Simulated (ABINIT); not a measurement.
YSb:

```
CELL_PARAMETERS angstrom
0.00000 3.09500 3.09500
3.09500 0.00000 3.09500
3.09500 3.09500 0.00000
ATOMIC_POSITIONS crystal
Sb 0.00000 0.00000 0.00000
Y 0.50000 0.50000 0.50000
```

| Item | Value |
| --- | --- |
| Program | ABINIT 10.8.3 (patched build) |
| Task | relaxation of cell and atoms |
| Functional | PBEsol |
| Potentials or basis | PseudoDojo NC SR PBEsol v0.4.1 standard |
| Cutoff | 1088 eV |
| k mesh | 6 × 6 × 6 |
| Occupations | fermi-dirac, width 0.05 eV |
| Spin | no spin polarisation |

At the start: pressure -2.1 GPa; volume 29.65 Å³/atom.

**Question.** How do energy, volume and symmetry change on relaxing?

**Answer.** Over 4 steps the energy falls by 6.9 meV/atom and the volume is 28.63 Å³/atom (-3.4 %); space group Fm-3m (No. 225, to 0.05 Å).

The path:
| step | energy change (eV) | largest force (eV/Å) | pressure (GPa) | volume (Å³) |
| --- | --- | --- | --- | --- |
| 1 | 0.0000 | 0.0000 | -2.11 | 59.29 |
| 2 | -0.0046 | 0.0000 | -1.74 | 58.91 |
| 3 | -0.0138 | 0.0000 | 0.08 | 57.18 |
| 4 | -0.0138 | 0.0000 | 0.00 | 57.25 |

Final structure:
```cif
data_structure
_symmetry_space_group_name_H-M 'P 1'
_symmetry_Int_Tables_number 1
_cell_length_a 4.3261
_cell_length_b 4.3261
_cell_length_c 4.3261
_cell_angle_alpha 60.000
_cell_angle_beta 60.000
_cell_angle_gamma 60.000
_cell_volume 57.25
loop_
_atom_site_label
_atom_site_type_symbol
_atom_site_fract_x
_atom_site_fract_y
_atom_site_fract_z
_atom_site_occupancy
Sb1 Sb 0.00000 0.00000 0.00000 1
Y1 Y 0.50000 0.50000 0.50000 1
```

A run of the PBEsol cell relaxation behind this (2 atoms in its input) took 3 min of wall time on one thread of Arm Neoverse V2. Command: `abinit run.abi > log 2>&1`. The host was shared, so the time is rough.
